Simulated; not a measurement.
# SiO2: a frozen normal mode, part 3 of 3

The task, for SiO2: freeze in mode 22 at growing amplitude.

DFT PBE, scalar-relativistic, plane waves, PAW.

### Step 13. Changing settings: preconditioner kerker


File input.yaml:

```yaml
crystal:
  lattice:
    - [5.1048960585, 0.0, 0.0]
    - [-2.5524480292, 4.4209696703, 0.0]
    - [0.0, 0.0, 5.5846859247]
  atoms:
    - { symbol: Si, position: [0.5060945538, 0.0039062757, 0.0] }
    - { symbol: Si, position: [0.5064886825, 0.5008484523, 0.3333333333] }
    - { symbol: Si, position: [0.0095465059, 0.5043004043, 0.6666666667] }
    - { symbol: O, position: [0.4173610103, 0.2099867487, 0.1676271872] }
    - { symbol: O, position: [0.1968161264, 0.4165135643, 0.5084126613] }
    - { symbol: O, position: [0.7823259882, 0.1974051875, 0.840785474] }
    - { symbol: O, position: [0.5855077196, 0.7940601034, 0.1657061461] }
    - { symbol: O, position: [0.780889481, 0.5846602736, 0.4915873387] }
    - { symbol: O, position: [0.1982526335, 0.7814785422, 0.8258811926] }
basis:
  ecutwfc: 420
kpoints:
  mp_grid: { grid: [6, 6, 4] }
hamiltonian:
  xc: pbe
scf:
  occupations: { method: gaussian, width: 0.05 }
  mixing: { preconditioner: kerker }
output:
  forces: true
  eigenvalues: true
  stress: true
```

Launch:

```console
$ dft run input.yaml --threads 2 --pin off --max-ram 5120MiB --backend cpu --events-out ev --progress --plain --runs-dir out
```

Output, shortened:

```text
Warning: RAYON_NUM_THREADS=2 ignored (pool sized by the plan → 2); use --threads N
[...]
Pseudopotentials: kind: paw
Pseudopotential: Si, paw, valence charge 4, recommended cutoff 420 eV (normal), Si.paw
Pseudopotential: O, paw, valence charge 6, recommended cutoff 420 eV (normal), O.paw
Functional definition: PBE
[...]
Crystal: 9 atoms, lattice volume = 126.038 Å³
[...]
  atom   5  O      3.97223708    -0.63539581    -3.21644139
  atom   6  O      1.82900126     2.97401166    -2.80059141
  atom   7  O     -0.14729964    -0.58290994     0.34395660
  atom   8  O      3.98431840     0.27752807     3.20430635
[...]
--- Stress (GPa, compression-positive) ---
        4.136389       0.761043      -1.988719
        0.761043       2.762845       4.464798
       -1.988723       4.464804       3.969231
  P = ⅓ Tr σ = 3.6228 GPa (36.228 kbar)
--- Band table (eV; the first three rows and the last of 76) ---
[...]
```

Wall time 9.5 s (2 threads of Intel Xeon at 2.60GHz (Ice Lake), shared host); peak memory 0.52 GiB.

```csv
run,ending,energy change,pressure (GPa),gap (eV),force (eV/Å),cycles,time
step 12,converged,0,3.6,5.53,5.15,6,12 s
variant,converged,0.0 meV/atom,3.6,5.53,5.15,7,9.5 s
```

The changed mixing doesn't alter the result here (within 0.5 meV/atom).

### Step 14. At x = 0.045 Å

File input.yaml:

```yaml
crystal:
  lattice:
    - [5.1048960585, 0.0, 0.0]
    - [-2.5524480292, 4.4209696703, 0.0]
    - [0.0, 0.0, 5.5846859247]
  atoms:
    - { symbol: Si, position: [0.5036567323, 0.0023437654, 0.0] }
    - { symbol: Si, position: [0.5038932095, 0.5005090714, 0.3333333333] }
    - { symbol: Si, position: [0.0057279035, 0.5025802426, 0.6666666667] }
    - { symbol: O, position: [0.4167872643, 0.2091773783, 0.167242979] }
    - { symbol: O, position: [0.2012750049, 0.4162787967, 0.5050475968] }
    - { symbol: O, position: [0.7862102638, 0.2016284416, 0.8378046178] }
    - { symbol: O, position: [0.5849339736, 0.793250733, 0.1660903543] }
    - { symbol: O, position: [0.7853483596, 0.584425506, 0.4949524032] }
    - { symbol: O, position: [0.2021369092, 0.7857017962, 0.8288620489] }
basis:
  ecutwfc: 420
kpoints:
  mp_grid: { grid: [6, 6, 4] }
hamiltonian:
  xc: pbe
scf:
  occupations: { method: gaussian, width: 0.05 }
output:
  forces: true
  stress: true
  eigenvalues: true
```

Launch:

```console
$ dft run input.yaml --threads 2 --pin off --max-ram 5120MiB --backend cpu --events-out ev --progress --plain --runs-dir out
```

Output, shortened:

```text
[...]
SCF converged after 7 iterations
Free energy (F): -5321.882250 eV
[...]
E sigma→0 (E₀):  -5321.882250 eV
Fermi energy:    4.408353 eV
[...]
--- Forces (eV/Å), atoms counted from 1 ---
  atom   1  Si    -1.46347759    -1.19581383     0.28388141
  atom   2  Si    -2.15047831    -0.27460593    -0.36368994
  atom   3  Si    -2.60886446    -1.30189589     0.07980946
  atom   4  O     -0.07746247    -0.34220993    -0.20831177
  atom   5  O      2.30388332    -0.26151286    -1.85955878
  atom   6  O      0.99574654     1.77557992    -1.63436492
  atom   7  O     -0.08851253    -0.34950673     0.20687888
  atom   8  O      2.30724553     0.05577884     1.85465212
[...]
--- Stress (GPa, compression-positive) ---
        1.498648       0.274595      -1.154339
        0.274595       1.004023       2.591091
       -1.154340       2.591099       1.437710
  P = ⅓ Tr σ = 1.3135 GPa (13.135 kbar)
--- Band table (eV; the first three rows and the last of 76) ---
[...]
```

It took 8.7 s on 2 threads of Intel Xeon at 2.60GHz (Ice Lake), shared host; peak memory 0.52 GiB.

### Step 15. Variant: mp_grid.grid [4, 4, 3], occupations.method methfessel_paxton, occupations.width 0.025

input.yaml, as its differences from that of step 14:

```diff
@@ -18,3 +18,3 @@
 kpoints:
-  mp_grid: { grid: [6, 6, 4] }
+  mp_grid: { grid: [4, 4, 3] }
 hamiltonian:
@@ -22,6 +22,6 @@
 scf:
-  occupations: { method: gaussian, width: 0.05 }
+  occupations: { method: methfessel_paxton, width: 0.025 }
 output:
   forces: true
+  eigenvalues: true
   stress: true
-  eigenvalues: true
```

Launch:

```console
$ dft run input.yaml --threads 2 --pin off --max-ram 5120MiB --backend cpu --events-out ev --progress --plain --runs-dir out
```

Output:

```text
Warning: RAYON_NUM_THREADS=2 ignored (pool sized by the plan → 2); use --threads N
[... 9 set-up lines as earlier in the session ...]
Crystal: 9 atoms, lattice volume = 126.038 Å³
Basis set: ecut = 420 eV, 2485 PW (Γ), exchange–correlation on 72×72×80 points (8 copies of the dense FFT grid, shifted against one another)
Bands: 33, of which v1, the nominal top of the filled ones, is band 24 counted from 1 (23 counted from 0)
[... 2 set-up lines as earlier in the session ...]
k-points: 26 of 48 (time reversal used)
[... 8 set-up lines as earlier in the session ...]
SCF iter   1: F=—  HF=-5321.879289 eV  |F-HF|=—  |Δ(HF+E_count)|=         —  Δρ=1.73e-3  dr2=2.38e-3  ethr=1.77e-3  ⟨swp⟩=7.0  Hψ=4673  notcnv=0  defer=8
preconditioner: auto → Resta (q_TF=auto, 2.323 Å⁻¹)  ε∞=2.9  [insulator: Δε(μ)=5.531 eV  Ē_g=16.570 eV  σ=0.025 eV  W_gap=1.00  n_scr=22 (ndim 8)  ℏωp=22.9 eV  f_vac=0.198  D(μ)=0.00/eV (n_scr^D=0)  ε∞_Penn≈2.9]
SCF iter   2: F=—  HF=-5321.881580 eV  |F-HF|=—  |Δ(HF+E_count)|=   2.29e-3  S|Δr|=    0.00e0  Δρ=5.97e-4  dr2=2.03e-4  ethr=4.95e-6  ⟨swp⟩=2.7  Hψ=2047  notcnv=0  defer=43
SCF iter   3: F=—  HF=-5321.882007 eV  |F-HF|=—  |Δ(HF+E_count)|=   4.27e-4  S|Δr|=    0.00e0  Δρ=2.36e-4  dr2=4.62e-5  ethr=4.23e-7  ⟨swp⟩=3.0  Hψ=1521  notcnv=0  defer=17
automatic band count: iteration 3 solves 32 bands in place of 33: the levels show a gap, and the empty bands left out lie too high to hold charge; the band table lists the bands solved (type scf.n_extra_bands for more)
SCF iter   4: F=—  HF=-5321.882065 eV  |F-HF|=—  |Δ(HF+E_count)|=   5.83e-5  S|Δr|=    0.00e0  Δρ=5.71e-5  dr2=3.51e-6  ethr=9.63e-8  ⟨swp⟩=2.0  Hψ=1283  notcnv=0  defer=17
SCF iter   5: F=—  HF=-5321.882067 eV  |F-HF|=—  |Δ(HF+E_count)|=   1.63e-6  S|Δr|=    0.00e0  Δρ=2.62e-5  dr2=8.07e-7  ethr=7.30e-9  ⟨swp⟩=2.0  Hψ=1278  notcnv=0  defer=17
SCF iter   6: F=-5321.882067 eV  HF=-5321.882067 eV  |F-HF|=4.17e-8  |Δ(HF+E_count)|=   2.74e-7  S|Δr|=    0.00e0  Δρ=7.76e-6  dr2=7.43e-8  ethr=2.08e-10  ⟨swp⟩=8.2  Hψ=3994  notcnv=0
SCF 1 converged in 6 iterations: F = -5321.882067 eV  dr2 = 7.43e-8
SCF converged after 6 iterations
Stability not checked: this state was not tested for a lower state beside it, because cold or Methfessel-Paxton smearing, or corrected tetrahedra, fill the levels in a way that the test cannot read (fill_not_monotonic; see scf.lower_state_search)
Free energy (F): -5321.882067 eV
Harris-Foulkes:  -5321.882067 eV  (|F-HF|=4.17e-8)
Internal energy: -5321.882067 eV  (E = F + TS)
E sigma→0 (E₀):  -5321.882067 eV
Fermi energy:    4.408403 eV
Step filling:    the computed levels leave a gap of 5.5455 eV = 221.8 smearing widths at the electron count; against every level under it full and every level over it empty, smearing changes F+E_penalty+E_count by +0.00e0 meV and its σ→0 estimate by +0.00e0 meV
--- Per-component energies (eV) ---
  E_band       = -250.461910
  E_kinetic    = 1205.415218
  E_local      = -3198.718681  (includes V_loc(G=0)·N_el)
  E_nonlocal   = 359.987795
  E_hartree    = 1161.262500
  E_xc         = -611.666152
  E_vxc        = -709.804567  (∫ρ·V_xc dr)
  E_paw        = -2493.825659  (= ΣΔE_a)
  E_vpaw       = -229.889664  (= ΣTr[D̂ρ^β])
  E_aug_tail   = 0.015567  (compensation charges beyond the density's cutoff)
  E_ewald      = -1744.352655
  E_smearing   = -0.000000  (= −TS)
  E_closure    = 0.000000  (closes the sum)
  Σ components = -5321.882067   (vs F -5321.882067, Δ=0.00e0)
--- Forces (eV/Å), atoms counted from 1 ---
  atom   1  Si    -1.46338820    -1.19580330     0.28387126
  atom   2  Si    -2.15043100    -0.27454706    -0.36368203
  atom   3  Si    -2.60883964    -1.30189383     0.07980922
  atom   4  O     -0.07755015    -0.34225635    -0.20830894
  atom   5  O      2.30385219    -0.26160256    -1.85953132
  atom   6  O      0.99579981     1.77551956    -1.63433799
  atom   7  O     -0.08845111    -0.34946743     0.20687519
  atom   8  O      2.30721779     0.05586057     1.85462344
  atom   9  O      0.78187265     1.89422786     1.64067999
  max |Σ_I F_I| component: 8.23e-5 eV/Å
--- Stress (GPa, compression-positive) ---
        1.497102       0.274561      -1.154405
        0.274560       1.002513       2.591268
       -1.154405       2.591271       1.437307
  P = ⅓ Tr σ = 1.3123 GPa (13.123 kbar)
--- Band table (eV; the first three rows and the last of 26) ---
  k-point 0: bands = ["-17.6458", "-16.2436", "-16.2424", "-15.6407", "-15.6255", "-15.6064", "-6.8131", "-6.7913", "-4.0128", "-3.7042", "-3.6132", "-3.6048", "-1.1809", "-1.1531", "-1.1142", "-0.8366", "-0.0407", "-0.0326", "-0.0272", "0.6522", "0.6775", "1.1826", "1.1925", "1.4569", "7.1812", "10.4981", "10.5130", "10.7382", "10.7538", "11.3948", "12.5207", "13.6965"]
  k-point 1: bands = ["-17.4550", "-16.9323", "-15.7168", "-15.6332", "-15.6228", "-15.6033", "-7.8131", "-5.3393", "-4.1390", "-4.0953", "-4.0412", "-3.0372", "-1.1629", "-1.0136", "-0.8531", "-0.5889", "-0.4165", "-0.2071", "-0.1458", "-0.0702", "0.6024", "1.2436", "1.5625", "1.6191", "8.1073", "9.8583", "10.1693", "10.8225", "11.6719", "11.9629", "12.0384", "13.3379"]
  k-point 2: bands = ["-17.4903", "-16.4510", "-16.2344", "-15.6523", "-15.6389", "-15.6063", "-6.8746", "-6.4136", "-3.9869", "-3.8985", "-3.8221", "-3.2692", "-1.3841", "-1.1467", "-0.9737", "-0.5288", "-0.4370", "-0.1729", "-0.0340", "0.5038", "0.6079", "1.0401", "1.3038", "1.4557", "7.9841", "10.3298", "10.7084", "10.9672", "11.2270", "11.6946", "12.0535", "13.1144"]
  k-point 25: bands = ["-17.1923", "-16.7689", "-16.2739", "-15.6548", "-15.6460", "-15.6141", "-6.8203", "-5.8418", "-4.8326", "-3.8460", "-3.4074", "-3.3301", "-1.4873", "-1.4075", "-0.8346", "-0.5767", "-0.4595", "0.0060", "0.2774", "0.4347", "0.5626", "0.8592", "1.1186", "1.3960", "9.6334", "10.3061", "10.8144", "11.3257", "11.5324", "11.7906", "11.8687", "12.2279"]
```

Run time: 3.1 s. Hardware: 2 threads of Intel Xeon at 2.60GHz (Ice Lake), shared host; peak memory 0.4 GiB.

```csv
run,ending,energy change,pressure (GPa),gap (eV),force (eV/Å),cycles,time
step 14,converged,0,1.3,5.55,2.97,7,8.7 s
variant,converged,0.0 meV/atom (σ→0),1.3,5.55,2.97,6,3.1 s
```

Changing the k-point mesh and smearing leaves the energy as it was (0.0 meV/atom). Cost: 6 SCF cycles against 7, 3.1 s against 8.7 s.

### Step 16. Point x = 0.015 Å

File input.yaml:

```yaml
crystal:
  lattice:
    - [5.1048960585, 0.0, 0.0]
    - [-2.5524480292, 4.4209696703, 0.0]
    - [0.0, 0.0, 5.5846859247]
  atoms:
    - { symbol: Si, position: [0.5012189108, 0.0007812551, 0.0] }
    - { symbol: Si, position: [0.5012977365, 0.5001696905, 0.3333333333] }
    - { symbol: Si, position: [0.0019093012, 0.5008600809, 0.6666666667] }
    - { symbol: O, position: [0.4162135183, 0.2083680079, 0.1668587708] }
    - { symbol: O, position: [0.2057338834, 0.4160440291, 0.5016825323] }
    - { symbol: O, position: [0.7900945395, 0.2058516956, 0.8348237615] }
    - { symbol: O, position: [0.5843602277, 0.7924413625, 0.1664745626] }
    - { symbol: O, position: [0.7898072381, 0.5841907385, 0.4983174677] }
    - { symbol: O, position: [0.2060211848, 0.7899250503, 0.8318429052] }
basis:
  ecutwfc: 420
kpoints:
  mp_grid: { grid: [6, 6, 4] }
hamiltonian:
  xc: pbe
scf:
  occupations: { method: gaussian, width: 0.05 }
output:
  forces: true
  stress: true
  eigenvalues: true
```

Launch:

```console
$ dft run input.yaml --threads 2 --pin off --max-ram 5120MiB --backend cpu --events-out ev --progress --plain --runs-dir out
```

Output, shortened:

```text
Warning: RAYON_NUM_THREADS=2 ignored (pool sized by the plan → 2); use --threads N
[...]
[... 4 set-up lines as earlier in the session ...]
[...]
Crystal: 9 atoms, lattice volume = 126.038 Å³
[...]
  atom   5  O      0.75485372    -0.04801677    -0.60788658
  atom   6  O      0.30152152     0.59805036    -0.53758256
  atom   7  O     -0.03095971    -0.11723978     0.06912710
  atom   8  O      0.75517577    -0.01907398     0.60731482
[...]
--- Stress (GPa, compression-positive) ---
        0.188711       0.030541      -0.378261
        0.030541       0.133758       0.849042
       -0.378261       0.849046       0.185246
  P = ⅓ Tr σ = 0.1692 GPa (1.692 kbar)
--- Band table (eV; the first three rows and the last of 76) ---
[...]
```

Run time: 9.6 s. Hardware: 2 threads of Intel Xeon at 2.60GHz (Ice Lake), shared host; peak memory 0.52 GiB.

### Step 17. Changing settings: symmetry.detect false, chi_scale 0.1

input.yaml, as its differences from that of step 16:

```diff
@@ -15,2 +15,3 @@
     - { symbol: O, position: [0.2060211848, 0.7899250503, 0.8318429052] }
+  symmetry: { detect: false }
 basis:
@@ -23,5 +24,6 @@
   occupations: { method: gaussian, width: 0.05 }
+  initial_density: { chi_scale: 0.1 }
 output:
   forces: true
+  eigenvalues: true
   stress: true
-  eigenvalues: true
```

Launch:

```console
$ dft run input.yaml --threads 2 --pin off --max-ram 5120MiB --backend cpu --events-out ev --progress --plain --runs-dir out
```

Output, shortened:

```text
Warning: RAYON_NUM_THREADS=2 ignored (pool sized by the plan → 2); use --threads N
[...]
[... 4 set-up lines as earlier in the session ...]
[...]
Crystal: 9 atoms, lattice volume = 126.038 Å³
[...]
  atom   5  O      0.75485714    -0.04800834    -0.60789614
  atom   6  O      0.30151804     0.59804958    -0.53758434
  atom   7  O     -0.03097049    -0.11725164     0.06913411
  atom   8  O      0.75516688    -0.01908590     0.60731029
[...]
--- Stress (GPa, compression-positive) ---
        0.188648       0.030583      -0.378276
        0.030583       0.133752       0.849125
       -0.378276       0.849129       0.185164
  P = ⅓ Tr σ = 0.1692 GPa (1.692 kbar)
--- Band table (eV; the first three rows and the last of 76) ---
[...]
```

It took 11 s on 2 threads of Intel Xeon at 2.60GHz (Ice Lake), shared host; peak memory 0.51 GiB.

```csv
run,ending,energy change,pressure (GPa),gap (eV),force (eV/Å),cycles,time
step 16,converged,0,0.2,5.55,0.97,7,9.6 s
variant,converged,0.0 meV/atom,0.2,5.55,0.97,9,11 s
```

With the changed use of symmetry and start the energy agrees within 0.5 meV/atom. Cost: 9 SCF cycles against 7.

### Step 18. The scan collected

All points in order; energies are free energies above the reference cell:

```csv
x (Å),ΔE (meV/cell),force along the mode (eV/Å),pressure (GPa),gap on the mesh (eV)
-0.120,2329.4,41.238,9.4,5.50
-0.060,555.4,18.810,2.3,5.54
0.000,0.0,0.000,0.0,5.55
0.015,34.2,-4.563,0.2,5.55
0.030,137.2,-9.181,0.6,5.55
0.045,310.2,-13.912,1.3,5.55
0.075,875.6,-23.933,3.6,5.53
0.090,1274.8,-29.340,5.2,5.52
0.105,1757.5,-35.088,7.1,5.51
```

Not run, since symmetry makes them alike: 0.120 repeats -0.120, -0.090 repeats 0.090, 0.060 repeats -0.060, -0.030 repeats 0.030. Energy, pressure and gap are the same there.

### Step 19. What came out

What follows sums up all 3 parts.

| quantity | value |
| --- | --- |
| harmonic wavenumber of the mode | 1047 cm⁻¹ |
| the same from the force at an amplitude of 0.015 Å | 1048 cm⁻¹ |
| step 5, run with spin_polarized true, initial_magnetization 1 (against step 4) | converged, 14 SCF cycles |
| step 9, run with ecutwfc 200 eV, preconditioner resta (against step 8) | +4.55 eV/atom; the pressure goes from 2.3 to 5.7 GPa; the gap on the mesh goes from 5.54 to 4.75 eV |
| step 13, run with preconditioner kerker (against step 12) | 0.0 meV/atom |
| step 15, run with mp_grid.grid [4, 4, 3], occupations.method methfessel_paxton, occupations.width 0.025 (against step 14) | 0.0 meV/atom |
| step 17, run with symmetry.detect false, chi_scale 0.1 (against step 16) | 0.0 meV/atom |

The force at the smallest amplitude gives 1048 cm⁻¹ against 1047 cm⁻¹ from the phonon run, so the curve is close to a parabola there. The undisturbed cell stays the lowest of the sampled points. The gap on the mesh stays between 5.50 and 5.55 eV.
